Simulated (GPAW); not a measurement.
BaBrF:

```
Ba Br F
1.0
     4.50800    0.00000    0.00000
     0.00000    4.50800    0.00000
     0.00000    0.00000    7.44100
Ba Br F
2 2 2
Cartesian
  0.0000 2.2540 6.0190
  2.2540 0.0000 1.4220
  0.0000 2.2540 2.6066
  2.2540 0.0000 4.8344
  2.2540 2.2540 0.0000
  0.0000 0.0000 0.0000
```

Base run:

```yaml
Program: GPAW 26.7.0
Functional: PBEsol
Potentials_or_basis: PAW data sets generated in the run's folder for this functional
Cutoff: 800 eV
Basis: pw
k_mesh: 4 × 4 × 3
Occupations: fermi-dirac, width 0.05 eV
Spin: no spin polarisation
```

Its results: band gap on the k mesh 4.74 eV, direct; pressure -1.1 GPa; largest force 0.012 eV/Å.

**Question.** The run is repeated on the same cell with these changes: functional from PBEsol to LDA; potentials or basis from PAW data sets generated in the run's folder for this functional to the program's PAW data sets (release 1.2.1) made for this functional. What comes out?

**Answer.** Band gap on the k mesh 4.64 eV, direct; pressure -3.3 GPa; largest force 0.132 eV/Å.

Caveats: spin-orbit coupling is left out, which moves the levels of the heavy elements.

Wall times with 6 atoms in the input: PBEsol band structure, 3.6 min; LDA band structure, 4.4 min. They ran on one thread of Intel Xeon 6975P-C (Granite Rapids). This isn't a like-for-like benchmark. The hosts were shared with other jobs.
